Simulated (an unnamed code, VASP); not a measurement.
CsH in VASP and in the unnamed code

```
CELL_PARAMETERS angstrom
0.00000 3.14491 3.14491
3.14491 0.00000 3.14491
3.14491 3.14491 0.00000
ATOMIC_POSITIONS crystal
Cs 0.00000 0.00000 0.00000
H 0.50000 0.50000 0.50000
```

Change from the starting cell: volume scaled by 0.96.

Alike in both runs: task single point; functional PBE; k mesh 7 × 7 × 7; occupations fermi-dirac, width 0.05 eV; no spin polarisation.

|  | VASP | unnamed code |
| --- | --- | --- |
| version | VASP 6.6.1 | unnamed code |
| potentials or method | VASP PAW PBE potentials, release 64 (Cs_sv, H) | unnamed-code PAW |
| plane-wave cutoff (eV) | 520 | 420 |
| valence electrons in the cell | 10 | 10 |

|  | VASP | unnamed code | unnamed code less VASP |
| --- | --- | --- | --- |
| gap on the k mesh at the Fermi level (eV) | 2.52 | 2.53 | +0.013 |
| least direct gap on the mesh (eV) | 2.52 | 2.53 | +0.013 |
| pressure (GPa) | 0.7 | 0.7 | -0.02 |

Caveats: spin-orbit coupling is left out, which moves the levels of the heavy elements; an odd mesh through Γ misses points on the zone boundary, where band edges often lie (VASP); odd divisions of the mesh miss points on the zone boundary, where band edges often lie, so the gap on the mesh can be too wide (unnamed code).

Cost of the runs:

- unnamed code: 0.74 s of wall time on 2 threads of an Arm Neoverse V1, started by `dft run input.yaml --threads 2 --pin off --max-ram 5120MiB --backend cpu --events-out ev --progress --plain --runs-dir out`.

Each time is that of a single run on a host shared with other jobs, which can slow it. A run may also have computed things that aren't shown. The unnamed code was a development build.
